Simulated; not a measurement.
# Relaxing ScCl

Level of theory: DFT PBE, scalar-relativistic, plane waves, PAW. Cutoff 420 eV, Γ-centred k mesh, Gaussian smearing, no spin polarisation in the final step.

The start is a database structure of ScCl, space group R-3m (No. 166).

```yaml
crystal:
  lattice:
    - [1.73650, 1.00257, 8.90333]
    - [-1.73650, 1.00257, 8.90333]
    - [0.00000, -2.00514, 8.90333]
  atoms:
    - { symbol: Sc, position: [0.21370, 0.21370, 0.21370] }
    - { symbol: Sc, position: [0.78630, 0.78630, 0.78630] }
    - { symbol: Cl, position: [0.39140, 0.39140, 0.39140] }
    - { symbol: Cl, position: [0.60860, 0.60860, 0.60860] }
```

Steps on the 18×18×18 mesh (4 atoms). 7 of 9 steps are shown, and the free energy counts from the last. Trial steps that were taken back and renewals of the plane-wave basis can be among the rows.

```csv
step,ΔF (meV/atom),V (Å³/atom),P (GPa),largest force component (eV/Å)
1,11.5,23.25,1.04,0.270
2,51.9,26.01,-2.03,1.066
3,2.6,24.54,0.10,0.024
4,1.5,24.88,0.18,0.019
5,0.6,25.38,0.12,0.045
6,0.3,25.78,0.04,0.027
9,0.0,26.04,0.02,0.001
```

A final relaxation ran on a 18×18×18 mesh. The relaxed crystal, R-3m (No. 166):

```
Sc Cl
1.0
     1.76134    1.01691    9.69058
    -1.76134    1.01691    9.69058
     0.00000   -2.03382    9.69058
Sc Cl
2 2
Cartesian
  0.0000 0.0000 6.1187
  0.0000 0.0000 22.9530
  0.0000 0.0000 11.6622
  0.0000 0.0000 17.4095
```

```
Volume per atom          : 26.0 Å³
Density                  : 2.6 g/cm³
Energy over the elements : -1.43 eV/atom
Gap on the 18×18×18 mesh : 0 eV (a metal)
```

The zero of energy is the elements' standard structures at the same level (Cl₂ as a molecule); no fitted shifts are applied.

The final run used a 18×18×18 mesh on its 4-atom cell and 0.10 eV smearing. The k mesh leaves about 4 meV/atom of noise in metals. Weakly bound directions are ill-defined at this level, which has no dispersion term.

Symmetry constrained the relaxation, so the result can be a saddle point.

Cost: 3 runs of about 14 core-minutes in all, on Arm Neoverse V1 (shared hosts).